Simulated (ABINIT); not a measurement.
Runs of ABINIT 10.8.3 (patched build) on InP. The structure is hexagonal, space group P6_3mc (No. 186). Conventional cell: a = 4.168 Å, b = 4.168 Å, c = 6.840 Å, α = 90.00°, β = 90.00°, γ = 120.00°. In (site symmetry 3m) has 4 P at 2.55 to 2.56 Å as nearest neighbours. Around P (site symmetry 3m) lie 4 In at 2.55 to 2.56 Å. Measurements of this composition are mostly on another form, of space group No. 216.

```csv
task,level,potentials or basis,k mesh,cutoff (eV),fine-grid cutoff,mesh quality,gap on the mesh (eV),pressure (GPa)
band structure,PBEsol,JTH PAW PBE v2.0 sp,7 × 7 × 4,544,1088.46 eV,not flagged,0.65,-
band structure,LDA-PZ,JTH PAW LDA v2.0,7 × 7 × 4,544,1088.46 eV,not flagged,(a),-
band structure,PW91,JTH PAW PBE v2.0,7 × 7 × 4,599,1197.3 eV,not flagged,0.59,1.6
band structure,LDA,JTH PAW LDA v2.0 sp,7 × 7 × 4,544,1088.46 eV,not flagged,(c),(b)
single point,PBEsol,JTH PAW PBE v2.0,4 × 4 × 2,599,1197.3 eV,coarse,0.54,-0.9
```

Alike in all rows: no spin polarisation; cell as given; smearing fermi-dirac 0.05 eV.

Problem. Estimate the missing entries.

Solution. (a) 0.40; (b) -0.5; (c) 0.50.

Caveats: some runs use coarse meshes; spin-orbit coupling is left out, which moves the levels of the heavy elements; the PAW data sets were made with another functional, which shifts forces and pressure a little (some runs); this set keeps more shells in the core, which shifts pressures and gaps (some runs).

A k mesh can miss the band edges, and the runs leave out spin-orbit coupling on In.

The runs don't all hold the same shells in valence.

Wall times with 4 atoms in the input: PBEsol single point, 33 s; LDA band structure, 76 s; PBEsol band structure, 81 s; LDA-PZ band structure, 2.6 min; PW91 band structure, 3.4 min. They ran on one thread of Arm Neoverse V1. Launch command: `abinit run.abi > log 2>&1`. This isn't a like-for-like benchmark. The hosts were shared, so the times are rough.
